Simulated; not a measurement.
## Point defect: Cu interstitial in AlN

Theory: DFT PBE, scalar-relativistic, plane waves, PAW. Run with 420 eV cutoff, 2×2×2 k-mesh, shifted by half a step, Gaussian smearing of 0.01 eV, collinear spin.

Host crystal, relaxed:

```
Al N
1.0
     3.13021    0.00000    0.00000
    -1.56510    2.71084    0.00000
     0.00000    0.00000    5.01804
Al N
2 2
Direct
  0.66667 0.33333 0.49923
  0.33333 0.66667 0.99923
  0.66667 0.33333 0.88077
  0.33333 0.66667 0.38077
```

Supercell of 36 atoms, rows in host cell vectors: 1 -1 1; 1 2 1; -2 -1 1. Atoms relax at the host's cell from a start displaced at random by 0.06 Å near the defect, so other minima may exist. The cell is small, so energies carry finite-size errors of tenths of an eV. The host's Kohn–Sham gap is 4.03 eV. Atoms are taken from and returned to the elements' standard states. Charged cells are corrected for image charges with the computed static dielectric tensor (mean 8.8) and aligned with the host's potential at far atoms (alignment terms reach 0.59 eV). No band-filling term is added, and the Fermi level counts from the host's valence band top.

Starting moments were lost in some runs.

Defect: Cu interstitial at (0.000, 0.000, 0.458) of the host cell.

(1) What is the formation energy of the neutral defect?

(2) Does the neutral defect carry a moment, and how do its surroundings relax?

(3) Charges +1, 0 were computed. Which is stable where in the gap?

Results:

(1) 7.18 eV.

(2) It changes the cell's moment by 1.00 μB. The nearest neighbours before are 3 Al at 1.82 Å, 3 N at 1.85 Å; after relaxation the atoms near the site are 3 N at 1.95 Å, 3 Al at 2.27 Å, 3 Al at 2.32 Å; the largest move is 0.89 Å.

(3) Among the charges computed the stable one is +1 at the valence band top and stays so across the gap. Other sites of the defect weren't tried. Levels between neighbouring charges: (+1/0) 4.04 eV.

Timing: 6 of the runs behind this needed 1.9 s to 3.2 min of wall time each (median 4.7 s), on 1 to 4 threads of AMD EPYC 7R43 (Zen 3) or virtual AMD Turin (Zen 5), where recorded. Among them: PBE single point (36 atoms), 2.7 s on 4 threads; PBE relaxation (2 runs, 37 atoms), 85 s to 3.2 min each on 4 threads. Launch command of the longest: `dft run input.yaml --threads 4 --pin off --max-ram 10240MiB --backend cpu --events-out ev --progress --plain --runs-dir out`. This isn't a like-for-like benchmark. Some machines were shared with other jobs. The program was a development build.
